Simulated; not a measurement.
Varying the input for VI$_{2}$

The reference input for the program (plane-wave DFT with PAW):

```yaml
crystal:
  lattice:
    - [4.116368139, 0.0, 0.0]
    - [-2.0581840695, 3.5648793797, 0.0]
    - [0.0, 0.0, 7.1192352701]
  atoms:
    - { symbol: V, position: [0.0, 0.0, 0.0], spin: 2.0 }
    - { symbol: I, position: [0.66666667, 0.33333333, 0.7768433] }
    - { symbol: I, position: [0.33333333, 0.66666667, 0.2231567] }
basis:
  ecutwfc: 420
kpoints:
  mp_grid: { grid: [6, 6, 2] }
hamiltonian:
  xc: pbe
scf:
  occupations: { method: gaussian, width: 0.1 }
  lower_state_search: "off"
output:
  forces: true
  stress: true
  eigenvalues: true
  populations: true
magnetization:
  spin_polarized: true
```

Command:

```bash
dft run input.yaml --threads 1 --pin off --max-ram 1331MiB --backend cpu --events-out ev --progress --plain --runs-dir out
```

The run converges in 11 SCF iterations on 14 irreducible k-points: pressure -0.28 GPa, largest force 0.142 eV/Å, gap on the sampled k-points 1.17 eV, cell moment 3.00 μB.

These settings were drawn at random to show what each does; none of the numbers is a converged property of the crystal. Each trial's input is given as a difference from the reference's; energies are extrapolated to zero smearing where there is one, and pressure is positive in compression.

Trial 1:

```diff
 crystal:
   atoms:
-    - { symbol: V, position: [0.0, 0.0, 0.0], spin: 2.0 }
+    - { symbol: V, position: [0.0, 0.0, 0.0], spin: 2.93 }
 basis:
-  ecutwfc: 420
+  ecutwfc: "11 Ha"
```

The run converges in 11 SCF iterations on 14 irreducible k-points: energy 107 meV per atom above the reference, pressure -0.31 GPa, largest force 0.147 eV/Å, gap on the sampled k-points 1.17 eV, cell moment 3.00 μB. It warns that the cutoff lies under the recommended one, 420 eV for these potentials.

Trial 2:

```diff
 crystal:
   atoms:
-    - { symbol: V, position: [0.0, 0.0, 0.0], spin: 2.0 }
+    - { symbol: V, position: [0.0, 0.0, 0.0] }
 basis:
-  ecutwfc: 420
+  ecutwfc: 340
 kpoints:
-  mp_grid: { grid: [6, 6, 2] }
+  mp_grid: { kspacing: 1.3 }
 hamiltonian:
+  hubbard: { sites: [{ species: V, l: d, u_eff: 7.5 }] }
 scf:
-  occupations: { method: gaussian, width: 0.1 }
-  lower_state_search: "off"
+  occupations: { method: fixed }
+  mixing: { ndim: 1, preconditioner: kerker_dos }
+  algorithm: direct_min
+  max_iter: 92
 output:
-  populations: true
-magnetization:
-  spin_polarized: true
```

The program refuses the input:

```text
Error: inconsistent input (scf.occupations.method, magnetization): a σ = 0 step fill (method: fixed, or a smearing width below the step floor) cannot realise an odd electron count (47) without a locked total moment — the per-k integer fill puts the same N_el/2 bands in each spin channel …
```

Next try, with these keys changed back:

```diff
 scf:
-  occupations: { method: fixed }
+  occupations: { method: gaussian, width: 0.1 }
```

The run converges in 9 SCF iterations on 2 irreducible k-points: pressure 3.52 GPa, largest force 0.206 eV/Å, no gap. It warns that the cutoff lies under the recommended one, 420 eV for these potentials; that the count of filled bands differs between k-points. Under a U the state reached may not be the lowest.

Trial 3 (volume scaled):

```diff
 crystal:
   lattice:
-    - [4.116368139, 0.0, 0.0]
-    - [-2.0581840695, 3.5648793797, 0.0]
-    - [0.0, 0.0, 7.1192352701]
+    - [4.5154965882, 0.0, 0.0]
+    - [-2.2577482941, 3.9105347561, 0.0]
+    - [0.0, 0.0, 7.8095256516]
   atoms:
-    - { symbol: V, position: [0.0, 0.0, 0.0], spin: 2.0 }
+    - { symbol: V, position: [0.0, 0.0, 0.0], spin: 2.93 }
```

The run converges in 12 SCF iterations on 14 irreducible k-points: energy 231 meV per atom above the reference, pressure -4.93 GPa, largest force 1.076 eV/Å, gap on the sampled k-points 1.09 eV, cell moment 3.00 μB.

Trial 4:

```diff
 crystal:
   atoms:
-    - { symbol: V, position: [0.0, 0.0, 0.0], spin: 2.0 }
+    - { symbol: V, position: [0.0, 0.0, 0.0], spin: 2.93 }
 basis:
-  ecutwfc: 420
+  ecutwfc: "19 Ha"
```

The run converges in 11 SCF iterations on 14 irreducible k-points: energy 1.20 meV per atom below the reference, pressure -0.28 GPa, largest force 0.143 eV/Å, gap on the sampled k-points 1.18 eV, cell moment 3.00 μB.

Trial 5:

```diff
 crystal:
   lattice:
-    - [4.116368139, 0.0, 0.0]
-    - [-2.0581840695, 3.5648793797, 0.0]
-    - [0.0, 0.0, 7.1192352701]
+    - [4.1436296496, 0.0, 0.0]
+    - [-2.0718148248, 3.5884885405, 0.0]
+    - [0.0, 0.0, 7.1663838976]
   atoms:
-    - { symbol: V, position: [0.0, 0.0, 0.0], spin: 2.0 }
+    - { symbol: V, position: [0.0, 0.0, 0.0], spin: 2.93 }
 basis:
-  ecutwfc: 420
+  ecutwfc: 60
 kpoints:
-  mp_grid: { grid: [6, 6, 2] }
+  mp_grid: { grid: [-2, 2, 2] }
 scf:
+  max_iter: 59
```

The program refuses the input:

```text
Error: YAML parse error: error: line 13 column 21: invalid u32
```

Next try, with these keys changed back:

```diff
 kpoints:
-  mp_grid: { grid: [-2, 2, 2] }
+  mp_grid: { grid: [6, 6, 2] }
```

The run converges in 18 SCF iterations on 14 irreducible k-points: energy 744 eV per atom above the reference, pressure -84.93 GPa (unreliable at so low a cutoff), largest force 6.428 eV/Å (unreliable too), no gap, cell moment 1.14 μB. It warns that the cutoff lies under the recommended one, 420 eV for these potentials.

Trial 6:

```diff
 crystal:
   atoms:
-    - { symbol: V, position: [0.0, 0.0, 0.0], spin: 2.0 }
+    - { symbol: V, position: [0.0, 0.0, 0.0], spin: 2.93 }
 basis:
-  ecutwfc: 420
+  ecutwfc: 350
```

The run converges in 12 SCF iterations on 14 irreducible k-points: energy 5.78 meV per atom above the reference, pressure -0.29 GPa, largest force 0.143 eV/Å, gap on the sampled k-points 1.17 eV, cell moment 3.00 μB. It warns that the cutoff lies under the recommended one, 420 eV for these potentials.

Wall time of the runs with 3 atoms in the input, where recorded: PBE+U single point, 9 s; PBE single point (6 runs), 2.9 to 20 s each. They ran on one thread (processor not recorded). Each time covers all that its run computed. The program was a development build.
